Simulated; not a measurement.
## Band structure of NiHg

```
Ni Hg
1.0
     2.98500    0.00000    0.00000
     0.00000    2.98500    0.00000
     0.00000    0.00000    3.14000
Ni Hg
1 1
Direct
  0.50000 0.50000 0.50000
  0.00000 0.00000 0.00000
```

Atoms are numbered in the order listed.

The geometry is COD entry 7221171, unchecked; take it as a test cell.

Spin–orbit coupling is left out, though it moves levels of the heavy atoms by tenths of an eV or more.

These are results of an electronic-structure code, DFT, r2SCAN, all-electron LAPW, scalar-relativistic, not measurements.

Settings: a Γ-centred 14×14×13 k mesh, Fermi–Dirac smearing of 0.05 eV, basis error target 0.25 meV/atom, spin-polarised from start moments Ni1 1.5 μB (the moments died away, and the run ended non-magnetic).

Points in fractions of the reciprocal vectors of this cell: Γ (0, 0, 0), X (0, 0.5, 0), M (0.5, 0.5, 0), Z (0, 0, 0.5), R (0, 0.5, 0.5), A (0.5, 0.5, 0.5). The path joins them by straight lines in the order Γ–X–M–Γ–Z–R–A–Z–X; legs that retrace an earlier one aren't tabulated. Energies are in eV from the Fermi level.

Task: Metal or insulator at this level of theory?

Result: No gap opens: metallic or semimetallic.

Task: Tabulate bands 29 to 34, counted from the lowest band of the run, along the path.

Result: 
```
k (1/Å)  point  band 29  band 30  band 31  band 32  band 33  band 34
   0.00      Γ    -0.77    -0.76    -0.76     5.50     7.24     7.24
   0.21           -0.90    -0.87    -0.79     5.88     5.94     7.65
   0.42           -1.21    -1.11    -0.87     3.42     7.14     8.77
   0.63           -1.52    -1.37    -0.98     1.16     8.82    10.41
   0.84           -1.73    -1.55    -1.06    -0.01    10.79    12.36
   1.05      X    -1.81    -1.61    -1.10    -0.22    12.34    12.95
   1.26           -1.68    -1.55    -1.06    -0.21    11.45    12.15
   1.47           -1.41    -1.38    -0.97    -0.20     8.51     9.78
   1.68           -1.26    -1.05    -0.86    -0.21     5.79     7.63
   1.89           -1.25    -0.82    -0.77    -0.36     3.66     6.03
   2.10      M    -1.26    -0.73    -0.73    -0.61     2.78     5.41
   2.40           -1.31    -0.94    -0.74     0.25     3.67     6.93
   2.70           -1.53    -1.32    -0.76     2.12     4.23    10.82
   3.00           -1.45    -1.40    -0.77     4.30     4.92     8.38
   3.30           -1.05    -0.98    -0.76     6.19     6.30     6.35
   3.59      Γ    -0.77    -0.76    -0.76     5.50     7.24     7.24
   3.79           -0.86    -0.86    -0.79     4.32     7.61     7.61
   3.99           -1.09    -1.09    -0.86     2.14     8.64     8.64
   4.19           -1.34    -1.34    -0.94     0.27    10.14    10.14
   4.39           -1.52    -1.52    -1.01    -0.46    11.93    11.93
   4.59      Z    -1.58    -1.58    -1.03    -0.58    13.33    13.33
   4.80           -1.54    -1.48    -1.01    -0.56    11.09    11.84
   5.01           -1.43    -1.24    -0.94    -0.52     8.12     9.36
   5.23           -1.35    -0.97    -0.86    -0.48     5.37     7.15
   5.44           -1.48    -0.79    -0.78    -0.55     3.25     5.50
   5.65      R    -1.49    -0.77    -0.71    -0.71     2.41     4.85
   5.86           -1.42    -0.70    -0.09    -0.08     2.40     4.85
   6.07           -1.22    -0.70     1.15     1.20     2.39     4.90
   6.28           -0.96    -0.68     2.47     2.68     2.76     5.08
   6.49           -0.76    -0.64     2.76     4.35     4.50     5.51
   6.70      A    -0.72    -0.59     3.10     5.50     5.50     5.92
   7.00           -0.77    -0.73     2.18     3.46     5.37     6.01
   7.29           -1.12    -0.90     0.74     1.15     6.32     7.52
   7.59           -1.64    -0.97    -0.43    -0.12     8.12     9.52
   7.89           -1.61    -1.26    -1.00    -0.52    10.71    11.80
   8.19      Z    -1.58    -1.58    -1.03    -0.58    13.33    13.33
   8.48           -1.49    -1.45    -0.97    -0.38     9.87    12.15
   8.77           -1.50    -1.31    -0.80     1.22     5.73    11.15
   9.06           -1.58    -1.33    -0.81     1.91     4.85    11.28
   9.35           -1.68    -1.48    -1.02     0.05     8.84    12.36
   9.64      X    -1.81    -1.61    -1.10    -0.22    12.34    12.95
```

Run time: the run behind this (2 atoms in its input) took 7.8 min (wall time) on one thread (processor not recorded). The program was a development build.
